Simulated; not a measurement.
The system is In2Pt (Damiaoite).

```
Pt In
1.0
     0.00000    3.18200    3.18200
     3.18200    0.00000    3.18200
     3.18200    3.18200    0.00000
Pt In
1 2
Direct
  0.00000 0.00000 0.00000
  0.75000 0.75000 0.75000
  0.25000 0.25000 0.25000
```

| Quantity | Value |
| --- | --- |
| Program | unnamed code |
| Task | single point |
| Functional | PBE |
| Potentials or basis | all-electron LAPW, scalar-relativistic |
| Cutoff | 271 eV (chosen from the basis error) |
| Basis error allowed | 0.001 eV/atom |
| k mesh | 7 × 7 × 7 |
| Occupations | fermi-dirac, width 0.05 eV |
| Spin | no spin polarisation |

On this cell: pressure 5.6 GPa; largest force zero by symmetry; band gap on the k mesh none (metal or under the smearing width).

The same run follows on a disturbed copy (atoms moved at random, drawn with an rms of 0.05 Å):

```xyz
3
Lattice="0.0000 3.1820 3.1820 3.1820 0.0000 3.1820 3.1820 3.1820 0.0000" Properties=species:S:1:pos:R:3 pbc="T T T"
Pt    0.0748    0.0075    0.0209
In    4.7656    4.7820    4.7688
In    1.5159    1.5591    1.5626
```

Problem. What does the disturbed cell give?

Solution. The energy (extrapolated to zero smearing) moves by +27.8 meV/atom; pressure 6.4 GPa; largest force 1.130 eV/Å; band gap on the k mesh none (metal or under the smearing width).

Forces on the atoms (eV/Å):
```
Pt  -1.008 -0.267 -0.436
In   0.199 -0.131  0.053
In   0.809  0.398  0.383
```

Stress tensor (GPa, compression positive):
```
6.07 0.74 1.25
0.74 6.58 1.49
1.25 1.49 6.53
```

Of two timed runs behind this (PBE single point; inputs of 3 atoms), the shorter took 24 s of wall time and the longer 4.6 min, on 2 threads of AMD EPYC 7R43 (Zen 3). Launch command: `dft run input.yaml --threads 2 --pin off --max-ram 6144MiB --backend cpu --events-out ev --progress --plain --runs-dir out`. The hosts were shared, so the times are rough. The program was a development build.
